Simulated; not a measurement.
BaTiO3 with arsenic replacing O: what each run costs

BaTiO3 with arsenic replacing O, cell charge -1. Cell: 40 atoms, space group P4/mmm, a = 8.012 Å, b = 8.012 Å, c = 8.012 Å, α = 90.00°, β = 90.00°, γ = 90.00°.

All runs are DFT with the program on 1 thread of Arm Neoverse V1 (aarch64; 8 cores open to the job, memory cap 3.0 GiB, no GPU), a shared host.

Q: Rank the runs by wall time, shortest first.
A. relaxation of the ions, PBE, 420 eV, 3×3×3 k-points, smearing 0.01 eV
B. single point, PBE, 420 eV, 3×3×3 k-points, smearing 0.01 eV
C. single point at relaxed positions, r2SCAN, 500 eV, 3×3×3 k-points, smearing 0.01 eV

A: B (90 s, 1.4 GiB), C (2.9 min, 2.2 GiB), A (5.2 min, 1.3 GiB).
